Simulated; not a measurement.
**Band structure of ZrIr**

```yaml
crystal:
  lattice:
    - [3.31733, 0.00000, 0.00000]
    - [0.00000, 3.31733, 0.00000]
    - [0.00000, 0.00000, 3.31733]
  atoms:
    - { symbol: Zr, position: [0.50000, 0.50000, 0.50000] }
    - { symbol: Ir, position: [0.00000, 0.00000, 0.00000] }
```

Atom numbers follow the list: Zr1, Ir2.

The cell is the one relaxed in the Materials Project (mp-11484), not relaxed further here; entries there can be hypothetical.

Spin polarisation is left out, and whether a magnetic state lies lower isn't shown here.

Spin–orbit coupling is left out, though it moves levels of the heavy atoms by tenths of an eV or more.

The calculation used DFT, PBEsol, all-electron LAPW, scalar-relativistic.

Sampling and basis: a Γ-centred 12×12×12 k mesh, Fermi–Dirac smearing of 0.05 eV, basis error target 1 meV/atom, no spin polarisation.

Points in fractions of the reciprocal vectors of this cell: Γ (0, 0, 0), X (0, 0.5, 0), M (0.5, 0.5, 0), R (0.5, 0.5, 0.5). The path joins them by straight lines in the order Γ–X–M–Γ–R–X–R–M; legs that retrace an earlier one aren't tabulated. Energies are in eV from the Fermi level.

(1) List the levels at X between -5 and 5 eV.

(2) List the levels at R between -5 and 5 eV.

(3) List the levels at Γ between -5 and 5 eV.

(4) What is the band gap?

Answers

(1) -3.90, -3.84, -2.49 (×2), -1.69, -1.32, -0.16, 0.56 (×2), 2.85, 4.91.

(2) -3.52 (×3), -2.42 (×3), -0.61 (×2), 2.73, 4.54 (×2).

(3) -2.36 (×3), 1.32 (×2), 4.25 (×3).

(4) none: with an odd electron count and no spin polarisation the bands can't all be full, a metal in this set-up (spin order or a larger cell could open a gap).

Run time: the run behind this (2 atoms in its input) took 24 s on one thread (processor not recorded). The program was a development build.
